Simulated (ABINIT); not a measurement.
# TiAs (P6_3/mmc) in ABINIT: relaxation of cell and atoms with LDA

Aim: the relaxation of cell and atoms of TiAs with LDA.

Program: ABINIT 10.8.3 (patched build). These are calculated values, not measurements. Logs are shortened: lines on timing, memory, paths and dates and some standing lists are left out, and cuts for length are marked. The log counts tension as positive stress, the text compression.

## Step 1: Starting point

The structure is hexagonal, space group P6_3/mmc (No. 194). The conventional cell has a = 3.680 Å, b = 3.680 Å, c = 6.024 Å, α = 90.00°, β = 90.00°, γ = 120.00°. Around As (site symmetry -6m2) lie 6 Ti at 2.60 Å. Around Ti (site symmetry -3m) lie 6 As at 2.60 Å.

The cell is a database's computed one.

## Step 2: Relaxation of cell and atoms, LDA

Input file run.abi:

```
# Pseudopotentials
pp_dirpath "./"
pseudos "As.LDA_PW-JTH.xml, Ti.LDA_PW-JTH.xml"

# Structure
acell 3.6801875022 3.6801875022 6.02366704 Angstrom
rprim
     1.0000000000     0.0000000000     0.0000000000
    -0.5000000000     0.8660254038     0.0000000000
     0.0000000000     0.0000000000     1.0000000000
ntypat 2
znucl 33 22
natom 4
typat 1 1 2 2
xred
     0.3333333333     0.6666666667     0.2500000000
     0.6666666667     0.3333333333     0.7500000000
     0.0000000000     0.0000000000     0.0000000000
     0.0000000000     0.0000000000     0.5000000000
chkprim 0
chksymtnons 0
tolsym 1.0e-6

# Plane-wave basis
ecut 15.0
pawecutdg 30.0

# k points
kptopt 1
ngkpt 8 8 5
nshiftk 1
shiftk 0.0 0.0 0.0

# Exchange and correlation
ixc 7

# Bands and occupations
nband 33
occopt 3
tsmear 0.00183747

# SCF cycle
nstep 100
tolvrs 1.0e-9

# Output
iomode 3
prtwf 0
prtden 0
prteig 0
prtebands 0
enunit 2

# Relaxation
ionmov 22
ntime 60
tolmxf 0.0002
optcell 2
dilatmx 1.08
ecutsm 0.5
```

Potentials or basis: JTH PAW LDA v2.0.

On the command line:

```console
$ abinit run.abi > log 2>&1
```

run.abo:

```text
.Version 10.8.3 of ABINIT
 Symmetries : space group P6_3/m m c (#194); Bravais hP (primitive hexag.)
================================================================================
 Values of the parameters that define the memory need of the present run
     intxc =       0    ionmov =      22      iscf =      17    lmnmax =      18
     lnmax =       6     mgfft =      45  mpssoang =       3    mqgrid =    3032
     natom =       4  nloc_mem =       2    nspden =       1   nspinor =       1
    nsppol =       1      nsym =      24    n1xccc =       1    ntypat =       2
    occopt =       3   xclevel =       1
       mpw =        1707          nfft =       40500          nkpt =          30
 PAW method is used; the additional fine FFT grid is defined by:
   mgfftf=        64    nfftf =    102400
================================================================================
================================================================================

--------------------------------------------------------------------------------
------------- Echo of variables that govern the present computation ------------
--------------------------------------------------------------------------------
 -outvars: echo values of preprocessed input variables --------
            acell      6.9545464711E+00  6.9545464711E+00  1.1383080979E+01 Bohr
              amu      7.49215900E+01  4.78800000E+01
          chkprim           0
      chksymtnons           0
          dilatmx      1.08000000E+00
             ecut      1.50000000E+01 Hartree
           ecutsm      5.00000000E-01 Hartree
           enunit           2
           ionmov          22
              ixc           7
         kptrlatt        8    0    0      0    8    0      0    0    5
          kptrlen      5.56363718E+01
            natom           4
            nband          33
            ngfft          30      30      45
          ngfftdg          40      40      64
             nkpt          30
            nstep         100
             nsym          24
            ntime          60
           ntypat           2
           occopt           3
          optcell           2
        pawecutdg      3.00000000E+01 Hartree
           prtden           0
        prtebands           0
           prteig           0
            prtwf           0
            rprim      1.0000000000E+00  0.0000000000E+00  0.0000000000E+00
                      -5.0000000000E-01  8.6602540380E-01  0.0000000000E+00
                       0.0000000000E+00  0.0000000000E+00  1.0000000000E+00
          spgroup         194
           tolmxf      2.00000000E-04
           tolsym      1.00000000E-06
           tolvrs      1.00000000E-09
           tsmear      1.83747000E-03 Hartree
[... 798 lines left out ...]
  -0.99124   -0.99122   -0.99105   -0.99105   -0.91279   -0.91186   -0.91186   -0.91072
  -0.91072   -0.90238   -0.17213   -0.09361    0.07989    0.20653    0.20653    0.25557
   0.30392    0.30392    0.30666    0.30666    0.33317    0.35180    0.35180    0.36515
   0.36515
      occupation numbers for kpt#   1
   2.00000    2.00000    2.00000    2.00000    2.00000    2.00000    2.00000    2.00000
   2.00000    2.00000    2.00000    2.00000    2.00000    2.00000    2.00000    2.00000
   2.00000    2.00000    2.00000    2.00000    2.00000    2.00000    2.00000    2.00000
   1.78903    1.78903    1.31316    1.31316    0.00000    0.00000    0.00000    0.00000
   0.00000
 prteigrs : prtvol=0 or 1, do not print more k-points.

 Fermi (or HOMO) energy (eV) =   8.37696   Average Vxc (eV)= -11.16883
 Eigenvalues (   eV  ) for nkpt=  30  k points:
 kpt#   1, nband= 33, wtk=  0.00313, kpt=  0.0000  0.0000  0.0000 (reduced coord)
 -48.20285  -48.17461  -26.99628  -26.99628  -26.98758  -26.98758  -26.97958  -26.97958
 -26.97292  -26.97245  -26.96794  -26.96794  -24.83831  -24.81288  -24.81288  -24.78200
 -24.78200  -24.55503   -4.68378   -2.54731    2.17390    5.62001    5.62001    6.95433
   8.27008    8.27008    8.34456    8.34456    9.06607    9.57302    9.57302    9.93637
   9.93637
 prteigrs : prtvol=0 or 1, do not print more k-points.

--- !EnergyTerms
iteration_state     : {dtset: 1, itime: 6, icycle: 1, }
comment             : Components of total free energy in Hartree
kinetic             :  2.37967299769853E+01
hartree             :  8.31862852868228E+01
xc                  : -1.09292816431014E+01
Ewald energy        : -2.15188568110711E+02
psp_core            :  1.12819035976280E+01
local_psp           : -2.35307800025921E+02
PAW spherical_terms : -2.70647836796604E+00
internal            : -3.45867209286263E+02
'-kT*entropy'       : -1.24259525556021E-03
total_energy        : -3.45868451881518E+02
total_energy_eV     : -9.41156003444749E+03
...

--- !EnergyTermsDC
iteration_state     : {dtset: 1, itime: 6, icycle: 1, }
comment             : '"Double-counting" decomposition of free energy'
band_energy         : -3.54316155662354E+01
Ewald energy        : -2.15188568110711E+02
psp_core            :  1.12819035976280E+01
xc_dc               : -8.10625553451179E+01
PAW spherical_terms : -2.54663744055774E+01
internal            : -3.45867209830013E+02
'-kT*entropy'       : -1.24259525556021E-03
total_energy_dc     : -3.45868452425269E+02
total_energy_dc_eV  : -9.41156004924370E+03
...

--- !EnergyTermsWithPAWCore
iteration_state     : {dtset: 1, itime: 6, icycle: 1, }
comment             : 'Components of total free energy, including PAW core contributions'
Total energy        : -6.22004899949816E+03
Total energy DC     : -6.22004900004191E+03
Total energy (eV)   : -1.69256155794272E+05
Total energy DC (eV): -1.69256155809068E+05
...

 Cartesian components of stress tensor (hartree/bohr^3)
  sigma(1 1)=  8.48544598E-09  sigma(3 2)=  0.00000000E+00
  sigma(2 2)=  8.48454478E-09  sigma(3 1)=  0.00000000E+00
  sigma(3 3)= -7.79942155E-08  sigma(2 1)=  0.00000000E+00

-Cartesian components of stress tensor (GPa)         [Pressure=  5.9846E-04 GPa]
- sigma(1 1)=  2.49650440E-04  sigma(3 2)=  0.00000000E+00
- sigma(2 2)=  2.49623926E-04  sigma(3 1)=  0.00000000E+00
- sigma(3 3)= -2.29466904E-03  sigma(2 1)=  0.00000000E+00

== END DATASET(S) ==============================================================
================================================================================

 -outvars: echo values of variables after computation  --------
            acell      6.7332083611E+00  6.7332083612E+00  1.1458824177E+01 Bohr
           etotal     -3.4586845243E+02
            fcart      2.3994313665E-28  1.3853123453E-28  2.2947697862E-32
                      -7.9981045550E-29 -4.6177078178E-29 -6.8843093586E-32
                      -7.9981045550E-29 -4.6177078178E-29  2.2947697862E-32
                      -7.9981045550E-29 -4.6177078178E-29  2.2947697862E-32
            rprim      1.0000000000E+00  0.0000000000E+00  0.0000000000E+00
                      -4.9999999999E-01  8.6602540379E-01  0.0000000000E+00
                       0.0000000000E+00  0.0000000000E+00  1.0000000000E+00
           strten      8.4854459813E-09  8.4845447820E-09 -7.7994215541E-08
                       0.0000000000E+00  0.0000000000E+00  0.0000000000E+00
           xangst     -2.6762880363E-16  2.0571338918E+00  1.5159371536E+00
                       1.7815302093E+00  1.0285669459E+00  4.5478114607E+00
                      -9.8894792869E-17 -1.7129080586E-16 -5.4646872499E-30
                      -9.8894792869E-17 -1.7129080586E-16  3.0318743071E+00
             xred      3.3333333333E-01  6.6666666667E-01  2.5000000000E-01
                       6.6666666667E-01  3.3333333333E-01  7.5000000000E-01
                      -5.5511151231E-17 -5.5511151231E-17 -9.0120610163E-31
                      -5.5511151231E-17 -5.5511151231E-17  5.0000000000E-01
 Calculation completed.
```

Wall time 6.4 min (1 thread of Arm Neoverse V2, shared host); peak memory 0.14 GiB.

What came out:

```yaml
Free_energy: -9411.5600 eV
Relaxed_volume: 16.67 Å³/atom
Relaxed_cell: a = 3.563 Å, b = 3.563 Å, c = 6.064 Å, α = 90.00°, β = 90.00°, γ = 120.00°
Space_group_after_relaxing_to_0.05_Å: P6_3/mmc (No. 194)
Energy_gained_by_relaxing: 22.8 meV/atom
Ionic_steps: 6
Pressure_after_relaxing: 0.0 GPa
Band_gap_on_the_k_mesh: none (metal or under the smearing width)
Valence_electrons_inside_the_program's_atomic_spheres: As 12.82; Ti 10.25
```

The path:
```csv
step,energy change (eV),largest force (eV/Å),pressure (GPa),volume (Å³)
1,0.0000,0.0000,-6.49,70.65
2,-0.0474,0.0000,-4.24,69.26
3,-0.0833,0.0000,0.44,66.71
4,-0.0860,0.0000,0.25,66.76
5,-0.0912,0.0000,0.02,66.67
6,-0.0912,0.0000,0.00,66.67
```

Final structure:
```xyz
4
Lattice="3.5631 0.0000 0.0000 -1.7815 3.0857 0.0000 0.0000 0.0000 6.0637" Properties=species:S:1:pos:R:3 pbc="T T T"
As    0.0000    2.0571    1.5159
As    1.7815    1.0286    4.5478
Ti    0.0000    0.0000    0.0000
Ti    0.0000    0.0000    3.0319
```
